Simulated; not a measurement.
# GaF3: the cost of one run

Program: an electronic-structure code. Level of theory: DFT PBE, scalar-relativistic, plane waves, PAW. These are calculated values, not measurements.

## 1. The system as given

The structure is trigonal, space group R-3c (No. 167). Conventional cell: a = 5.012 Å, b = 5.012 Å, c = 12.990 Å, α = 90.00°, β = 90.00°, γ = 120.00°. Ga (site symmetry -3) has 6 F at 1.89 Å as nearest neighbours. F (site symmetry 2) has 2 Ga at 1.89 Å as nearest neighbours.

Coordinates:

```cif
data_structure
_symmetry_space_group_name_H-M 'P 1'
_symmetry_Int_Tables_number 1
_cell_length_a 5.2079
_cell_length_b 5.2079
_cell_length_c 5.2079
_cell_angle_alpha 57.527
_cell_angle_beta 57.527
_cell_angle_gamma 57.527
_cell_volume 94.20
loop_
_atom_site_label
_atom_site_type_symbol
_atom_site_fract_x
_atom_site_fract_y
_atom_site_fract_z
_atom_site_occupancy
Ga1 Ga 0.50000 0.50000 0.50000 1
Ga2 Ga 0.00000 0.00000 0.00000 1
F1 F 0.64245 0.25000 0.85755 1
F2 F 0.85755 0.64245 0.25000 1
F3 F 0.25000 0.85755 0.64245 1
F4 F 0.35755 0.75000 0.14245 1
F5 F 0.14245 0.35755 0.75000 1
F6 F 0.75000 0.14245 0.35755 1
```

The structure comes from the Crystallography Open Database.

## 2. A first look at the start

The input, input.yaml:

```yaml
crystal:
  lattice:
    - [2.5060001464, 1.4468398591, 4.33]
    - [-2.5060001464, 1.4468398591, 4.33]
    - [0.0, -2.8936797182, 4.33]
  atoms:
    - { symbol: Ga, position: [0.5, 0.5, 0.5] }
    - { symbol: Ga, position: [0.0, 0.0, 0.0] }
    - { symbol: F, position: [0.64245, 0.25, 0.85755] }
    - { symbol: F, position: [0.85755, 0.64245, 0.25] }
    - { symbol: F, position: [0.25, 0.85755, 0.64245] }
    - { symbol: F, position: [0.35755, 0.75, 0.14245] }
    - { symbol: F, position: [0.14245, 0.35755, 0.75] }
    - { symbol: F, position: [0.75, 0.14245, 0.35755] }
basis:
  ecutwfc: 420
kpoints:
  mp_grid: { grid: [6, 6, 6] }
hamiltonian:
  xc: pbe
scf:
  occupations: { method: gaussian, width: 0.1 }
output:
  forces: true
  stress: true
  eigenvalues: true
```

On the command line:

```console
$ dft run input.yaml --threads 4 --pin off --max-ram 5120MiB --backend cpu --events-out ev --progress --plain --runs-dir out
```

What time and memory should one allow on 4 threads of Arm Neoverse V1, shared host?

About 2.2 s, with a peak of 0.45 GiB.
